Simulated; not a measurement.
Superlattices of relaxed bulk GaAs (F-43m, 23.71 Å³/atom, gap on the mesh 0.16 eV) and InAs in the same structure; m/n counts planes of the exchanged element, first for GaAs. Cell and atoms are relaxed, and the formation energy counts from both relaxed end members.

Theory: DFT PBE, scalar-relativistic, plane waves, PAW.

Plane waves to 420 eV, a k mesh through Γ of 12×12×2 on the computed 12-atom cell and Gaussian smearing (0.10 eV); no spin polarisation.

Start (4/2 along [111]):

```yaml
crystal:
  lattice:
    - [4.16677, 0.00000, 0.00000]
    - [-2.08339, 3.60853, 0.00000]
    - [0.00000, 0.00000, 20.41293]
  atoms:
    - { symbol: Ga, position: [0.00000, 0.00000, 0.00000] }
    - { symbol: As, position: [0.66667, 0.33333, 0.20833] }
    - { symbol: As, position: [0.33333, 0.66667, 0.04167] }
    - { symbol: Ga, position: [0.33333, 0.66667, 0.16667] }
    - { symbol: Ga, position: [0.66667, 0.33333, 0.33333] }
    - { symbol: As, position: [0.00000, 0.00000, 0.37500] }
    - { symbol: Ga, position: [0.00000, 0.00000, 0.50000] }
    - { symbol: As, position: [0.66667, 0.33333, 0.70833] }
    - { symbol: As, position: [0.33333, 0.66667, 0.54167] }
    - { symbol: In, position: [0.33333, 0.66667, 0.66667] }
    - { symbol: In, position: [0.66667, 0.33333, 0.83333] }
    - { symbol: As, position: [0.00000, 0.00000, 0.87500] }
```

Problem. Give the relaxed structure and its energy.

Solution. The free energy falls by 27 meV/atom.

```
formation energy (meV/atom) : 25.2
volume (Å³/atom)            : 25.66
gap on the mesh (eV)        : 0
```

Relaxed structure:
```yaml
crystal:
  lattice:
    - [4.16589, 0.00000, 0.00000]
    - [-2.08294, 3.60776, 0.00000]
    - [0.00000, 0.00000, 20.48815]
  atoms:
    - { symbol: Ga, position: [0.00000, 0.00000, 0.00939] }
    - { symbol: As, position: [0.66667, 0.33333, 0.20840] }
    - { symbol: As, position: [0.33333, 0.66667, 0.04799] }
    - { symbol: Ga, position: [0.33333, 0.66667, 0.16968] }
    - { symbol: Ga, position: [0.66667, 0.33333, 0.33005] }
    - { symbol: As, position: [0.00000, 0.00000, 0.36876] }
    - { symbol: Ga, position: [0.00000, 0.00000, 0.49041] }
    - { symbol: As, position: [0.66667, 0.33333, 0.70929] }
    - { symbol: As, position: [0.33333, 0.66667, 0.52919] }
    - { symbol: In, position: [0.33333, 0.66667, 0.65961] }
    - { symbol: In, position: [0.66667, 0.33333, 0.83895] }
    - { symbol: As, position: [0.00000, 0.00000, 0.88830] }
```

Small energy differences in metals hang on the k mesh (about 10 mJ/m² or 1 to 2 meV/atom on the mesh of the relaxation).

The run took 5.1 min on 2 threads of Intel(R) Xeon(R) Platinum 8488C (Sapphire Rapids) (shared host), peak memory 1.4 GiB.

The bands only touch here, so at this level the crystal is a zero-gap semiconductor or semimetal, not an ordinary metal; spin–orbit coupling, left out, can open or move such a gap.